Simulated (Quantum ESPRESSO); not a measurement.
A calculation with Quantum ESPRESSO 7.5 of NiTe2 (Melonite) (native input, structure typed inline):

The input pw.in:

```
&CONTROL
  calculation = 'scf'
  prefix = 'pwscf'
  outdir = './tmp'
  pseudo_dir = './pseudo'
  tprnfor = .true.
  tstress = .true.
  disk_io = 'low'
/
&SYSTEM
  ibrav = 0
  celldm(1) = 8
  nat = 3
  ntyp = 2
  ecutwfc = 45
  ecutrho = 360
  nbnd = 25
  occupations = 'smearing'
  smearing = 'fd'
  degauss = 0.00367493
  nspin = 2
  starting_magnetization(1) = 0
  starting_magnetization(2) = 0.0556
/
&ELECTRONS
  conv_thr = 6d-10
  electron_maxstep = 120
  mixing_beta = 0.3
/
ATOMIC_SPECIES
Te   127.6000 te_pbesol_v1.uspp.F.UPF
Ni    58.6934 ni_pbesol_v1.4.uspp.F.UPF
CELL_PARAMETERS alat
  0.9120290708975   0.0000000000000   0.0000000000000
 -0.4560145354488   0.7898403443844   0.0000000000000
  0.0000000000000   0.0000000000000   1.2512349102678
ATOMIC_POSITIONS crystal
Te     0.6666666667    0.3333333333    0.7500000000
Te     0.3333333333    0.6666666667    0.2500000000
Ni     0.0000000000    0.0000000000    0.0000000000
K_POINTS automatic
8 8 5 0 0 0
```

The input pp_density.in:

```
&INPUTPP
  prefix = 'pwscf'
  outdir = './tmp'
  filplot = 'density.dat'
  plot_num = 0
/
&PLOT
  nfile = 1
  filepp(1) = 'density.dat'
  iflag = 3
  output_format = 6
  fileout = 'density.cube'
/
```

File pp_potential.in:

```
&INPUTPP
  prefix = 'pwscf'
  outdir = './tmp'
  filplot = 'potential.dat'
  plot_num = 11
/
&PLOT
  nfile = 1
  filepp(1) = 'potential.dat'
  iflag = 3
  output_format = 6
  fileout = 'potential.cube'
/
```

pp_spin.in

```
&INPUTPP
  prefix = 'pwscf'
  outdir = './tmp'
  filplot = 'spin.dat'
  plot_num = 6
/
&PLOT
  nfile = 1
  filepp(1) = 'spin.dat'
  iflag = 3
  output_format = 6
  fileout = 'spin.cube'
/
```

Potentials or basis: GBRV 1.5 PBEsol.

Command:

```bash
$ OMP_NUM_THREADS=1 mpirun -n 2 pw.x -nk 2 -in pw.in > pw.out
$ OMP_NUM_THREADS=1 mpirun -n 1 pp.x -in pp_density.in > pp_density.out
$ OMP_NUM_THREADS=1 mpirun -n 1 pp.x -in pp_potential.in > pp_potential.out
$ OMP_NUM_THREADS=1 mpirun -n 1 pp.x -in pp_spin.in > pp_spin.out
```

Write the same calculation in another form: ASE script, Cartesian positions.

As run:

Contents of run.py:

```python
import numpy as np
from ase.calculators.espresso import Espresso, EspressoProfile
from ase.io import read

atoms = read('NiTe2.xyz')
atoms.set_initial_magnetic_moments([0.0, 0.0, 1.0])

input_data = {
    'control': {'calculation': 'scf', 'prefix': 'pwscf', 'outdir': './tmp', 'tprnfor': True, 'tstress': True, 'disk_io': 'nowf'},
    'system': {'ecutwfc': 45.0, 'ecutrho': 360.0, 'nbnd': 25, 'occupations': 'smearing', 'smearing': 'fd', 'degauss': 0.00367493, 'nspin': 2},
    'electrons': {'conv_thr': 6e-10, 'electron_maxstep': 120, 'mixing_beta': 0.3},
}
pseudopotentials = {'Ni': 'ni_pbesol_v1.4.uspp.F.UPF', 'Te': 'te_pbesol_v1.uspp.F.UPF'}
profile = EspressoProfile(command='mpirun -n 2 pw.x -nk 2', pseudo_dir='pseudo')
dft = Espresso(profile=profile, input_data=input_data, pseudopotentials=pseudopotentials, kpts=(8, 8, 5), koffset=(0, 0, 0))
atoms.calc = dft

print(f'energy {atoms.get_potential_energy():.8f} eV')
print('forces (eV/A)')
print(np.round(atoms.get_forces(), 6))
print('stress (eV/A^3, Voigt)')
print(np.round(atoms.get_stress(), 8))
print(f'Fermi level {dft.get_fermi_level():.4f} eV')
```

The input NiTe2.xyz:

```xyz
3
Lattice="3.8610000000 0.0000000000 0.0000000000 -1.9305000000 3.3437240840 0.0000000000 0.0000000000 0.0000000000 5.2970000000" Properties=species:S:1:pos:R:3 pbc="T T T"
Te     1.9305000002      1.1145746946      3.9727500000
Te    -0.0000000002      2.2291493894      1.3242500000
Ni     0.0000000000      0.0000000000      0.0000000000
```

Potentials or basis: GBRV 1.5 PBEsol.

Launch:

```console
$ OMP_NUM_THREADS=1 python run.py
```

Both were run:

|  | native input, structure typed inline | ASE script, Cartesian positions |
| --- | --- | --- |
| Pressure | -2.3 GPa | -2.3 GPa |
| Largest force | 0.068 eV/Å | 0.068 eV/Å |
| Band gap on the k mesh | none (metal or under the smearing width) | none (metal or under the smearing width) |
| Net moment | 0.00 μB per cell | 0.00 μB per cell |
| Absolute moment | 0.00 μB per cell | 0.00 μB per cell |
| Valence electrons inside the program's atomic spheres | Te 2.81; Ni 16.94 | Te 2.81; Ni 16.94 |

Keys that steer only the numerical path or the files written may differ.

Timing: of two timed runs behind this (PBEsol single point; inputs of 3 atoms), the shorter needed 2.3 min of wall time and the longer 2.7 min, on 2 MPI ranks of Intel Xeon at 2.5 GHz (Skylake/Cascade Lake). The hosts were shared, so the times are rough.
